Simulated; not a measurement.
# Graphite under r²SCAN: testing the Fermi-Dirac smearing

How small must the Fermi-Dirac smearing width be for energy and pressure to settle? The geometry was relaxed under r²SCAN beforehand and stays fixed; 7 values are run, from 0.01 to 1.0 eV. Wanted are the values from which on the energy stays within 10 and 1 meV/atom, and the pressure within 0.5 GPa, of the narrowest run. Within the series other settings stay, but some runs also write fields, which adds to their time. Spin polarisation is left out.

Program: an electronic-structure code. Level of theory: DFT r²SCAN, plane waves with PAW, scalar-relativistic. These are calculated values, not measurements.

1 further run of the same task is left out (set aside as unsound or not needed).

**1. The starting structure**

The structure is hexagonal, space group P6_3/mmc (No. 194). The conventional cell has a = 2.456 Å, b = 2.456 Å, c = 7.011 Å, α = 90.00°, β = 90.00°, γ = 120.00°. C (site symmetry -6m2) is surrounded by 3 C at 1.42 Å.

As a file:

```xyz
4
Lattice="2.4559 0.0000 0.0000 -1.2280 2.1269 0.0000 0.0000 0.0000 7.0106" Properties=species:S:1:pos:R:3 pbc="T T T"
C     1.2280    2.1269    1.7527
C     0.0000    0.0000    5.2580
C     0.0000    1.4179    1.7527
C     1.2280    0.7090    5.2580
```

**2. Run at 0.01 eV**

The run at 0.01 eV.

input.yaml

```yaml
crystal:
  lattice:
    - [2.455913445, 0.0, 0.0]
    - [-1.2279567225, 2.1268834329, 0.0]
    - [0.0, 0.0, 7.0106290262]
  atoms:
    - { symbol: C, position: [1.0, 1.0, 0.25] }
    - { symbol: C, position: [0.0, 0.0, 0.75] }
    - { symbol: C, position: [0.3333333333, 0.6666666667, 0.25] }
    - { symbol: C, position: [0.6666666667, 0.3333333333, 0.75] }
hamiltonian:
  xc: r2scan
  pseudopotentials:
    kind: paw
    paw:
      C: "pseudopotentials/C.paw"
basis:
  ecutwfc: 500
  fft_grid_basis: typed
kpoints:
  mp_grid: { grid: [15, 15, 5], shift: [0, 0, 0] }
magnetization:
  spin_polarized: false
scf:
  occupations: { method: fermi_dirac, width: 0.01 }
  lower_state_search: "off"
output:
  stress: true
```

Run with:

```sh
dft run input.yaml --threads 2 --pin off --max-ram 5120MiB --backend cpu --events-out ev --progress --plain --runs-dir out
```

**3. Run at 0.03 eV**

The run at 0.03 eV.

Changes to input.yaml since step 2:

```diff
@@ -24,3 +24,3 @@
 scf:
-  occupations: { method: fermi_dirac, width: 0.01 }
+  occupations: { method: fermi_dirac, width: 0.03 }
   lower_state_search: "off"
```

**4. Run at 0.1 eV**

The run at 0.1 eV.

Changes to input.yaml since step 3:

```diff
@@ -24,3 +24,3 @@
 scf:
-  occupations: { method: fermi_dirac, width: 0.03 }
+  occupations: { method: fermi_dirac, width: 0.1 }
   lower_state_search: "off"
@@ -28 +28,5 @@
   stress: true
+  write_density: true
+  write_potential: true
+  elf: true
+  volumetric_format: npy
```

**5. Run at 0.2 eV**

The run at 0.2 eV.

Changes to input.yaml since step 4:

```diff
@@ -24,3 +24,3 @@
 scf:
-  occupations: { method: fermi_dirac, width: 0.1 }
+  occupations: { method: fermi_dirac, width: 0.2 }
   lower_state_search: "off"
@@ -28,5 +28 @@
   stress: true
-  write_density: true
-  write_potential: true
-  elf: true
-  volumetric_format: npy
```

**6. Run at 0.3 eV**

The run at 0.3 eV.

Changes to input.yaml since step 5:

```diff
@@ -24,3 +24,3 @@
 scf:
-  occupations: { method: fermi_dirac, width: 0.2 }
+  occupations: { method: fermi_dirac, width: 0.3 }
   lower_state_search: "off"
```

**7. Run at 0.6 eV**

The run at 0.6 eV.

Changes to input.yaml since step 6:

```diff
@@ -24,3 +24,3 @@
 scf:
-  occupations: { method: fermi_dirac, width: 0.3 }
+  occupations: { method: fermi_dirac, width: 0.6 }
   lower_state_search: "off"
@@ -28 +28,5 @@
   stress: true
+  write_density: true
+  write_potential: true
+  elf: true
+  volumetric_format: npy
```

**8. Run at 1.0 eV**

The run at 1.0 eV.

Changes to input.yaml since step 7:

```diff
@@ -24,3 +24,3 @@
 scf:
-  occupations: { method: fermi_dirac, width: 0.6 }
+  occupations: { method: fermi_dirac, width: 1.0 }
   lower_state_search: "off"
@@ -28,5 +28 @@
   stress: true
-  write_density: true
-  write_potential: true
-  elf: true
-  volumetric_format: npy
```

(Steps that only read results are left out.)

Q: Predict the outcome of this session.

The runs gave:

| quantity | value |
| --- | --- |
| E(σ → 0) stays within 10 meV/atom of 0.01 eV | up to 0.3 eV |
| E(σ → 0) stays within 1 meV/atom | up to 0.3 eV |
| pressure stays within 0.5 GPa | up to 0.3 eV |
| pressure at 0.01 eV | 0.03 GPa |

At 1.0 eV the energy differs by +51.4 meV/atom and the pressure by +2.6 GPa. The free energy F moves by -116.9 meV/atom over the range, and the estimate for σ → 0 by +51.4. In theory F falls as the square of the width under this scheme, but here the ratio is not steady: the mesh at narrow widths, or a density of states that varies over the wide ones, can both cause that. The mesh (15×15×5) is fixed, so the narrowest widths carry a k-point error of their own. The cell taken over is 4 % larger than the measured one (8.82 Å³/atom, COD).

**Sources of the measured values.**

The room-temperature lattice constants, quoted from earlier experiment, are a = 2.462 Å and c = 6.707 Å [6]. X-ray diffraction on SP-1 graphite powder gives a layer spacing of 3.36 Å [8], within 0.01 Å of half that c. A static calculation should be compared with a shorter c: cooling to low temperature removes roughly 0.04 Å, and zero-point motion accounts for a further small expansion. The in-plane constant hardly changes on cooling.

The interlayer energy scatters widely, partly because its definition varies. Thermal desorption of polyaromatic hydrocarbons gives a binding energy of 52 ± 5 meV per carbon atom, which the source identifies with the interlayer cohesive energy; it derives a cleavage energy of 61 ± 5 meV/atom from this [7]. Earlier results quoted there are 43 ± 5 meV/atom from heats of wetting and 35 meV/atom from the radial deformation of multi-wall nanotubes [7]. All these routes are indirect.

Force microscopy at 22 °C in ambient air gives average cohesion energies of 0.328 ± 0.028 J/m² for normal separation and 0.361 ± 0.014 J/m² for shear; the source suggests that friction may slightly raise the shear value [4]. Earlier measurements on micrometre-sized square mesas, quoted there, gave 0.35 and 0.37 ± 0.01 J/m², while one on much smaller circular mesas was about a third lower [4]. Energies of 0.33 to 0.37 J/m² correspond to roughly 54 to 61 meV per surface atom. They belong beside a calculated cleavage energy, not the slightly smaller cost of removing one layer.

Inelastic x-ray scattering on a single crystallite of a natural flake, with a total resolution of 3 meV, places the E2g LO mode at 196.0 meV and the B2g out-of-plane optical mode at 107.6 meV, both near Γ [3]. The out-of-phase layer mode ZO′ lies at 13.6 and 23.3 meV at 0.16 and 0.4 of the way from Γ to M [3]. Extrapolation to Γ falls about 3 meV below the 15.7 meV quoted from neutron scattering, which the source regards as agreement [3]. The two finite-wavevector points make the more direct test of a calculated dispersion.

For the electronic structure, valence-band photoemission from HOPG shows features near 3.0 eV (2p-π), 6.0 eV (2p-σ+π), 8.0 eV (2p-σ) and 10.0 eV (2s-σ) [9]. These suit comparison with a cross-section-weighted density of states, not with band energies at a single k-point. The C 1s binding energy is 284.4 ± 0.05 eV [2]. Room-temperature absorption at the carbon K edge of HOPG has π* and σ* resonances around 285 and 292 eV [5]; the core hole pulls spectral weight to lower energy than in the ground-state density of empty states.

Ellipsometry on HOPG at 23 K and 543.5 nm gives n = 2.645 ± 0.030 and k = 0.964 ± 0.037 [1]. The source lists literature values from 2.15 to 2.73 for n and from 0.57 to 1.94 for k, so k in particular is poorly settled. These are effective isotropic constants, so neither should be equated with a calculated in-plane component.

Sources

[1] "Ellipsometry with polarisation analysis at cryogenic temperatures inside a vacuum chamber" (2013, arXiv:1307.5879)
[2] "Highly Boron-Doped Graphite and Diamond Synthesized From Adamantane and Ortho-Carborane under High Pressure" (2021, arXiv:2108.04709)
[3] "The phonon dispersion of graphite by inelastic x-ray scattering" (2007, arXiv:0705.2418)
[4] "Direct measurements of interfacial adhesion in 2D materials and van der Waals heterostructures in ambient air" (2020, doi:10.1038/s41467-020-19411-7)
[5] "Defect-induced magnetism in graphite through neutron irradiation" (2014, arXiv:1410.1308)
[6] "Defect topology and annihilation by cooperative cascading movement of atoms in highly neutron irradiated graphite" (2020, arXiv:2002.05975)
[7] "The interlayer cohesive energy of graphite from thermal desorption of polyaromatic hydrocarbons" (2003, arXiv:cond-mat/0308451)
[8] "Reversible Fluorination of Graphene: towards a Two-Dimensional Wide Bandgap Semiconductor" (2010, arXiv:1005.0113)
[9] "Chemical Modification of Graphene Oxide by Nitrogenation: An X-ray Absorption and Emission Spectroscopy Study" (2017, doi:10.1038/srep42235)

Timing: 8 timed runs behind this (inputs of 4 atoms) needed 2 to 3.1 s of wall time each (median 2.3 s), on 2 threads of Intel Xeon Platinum 8375C (Ice Lake). The hosts were shared, and the program was a development build.
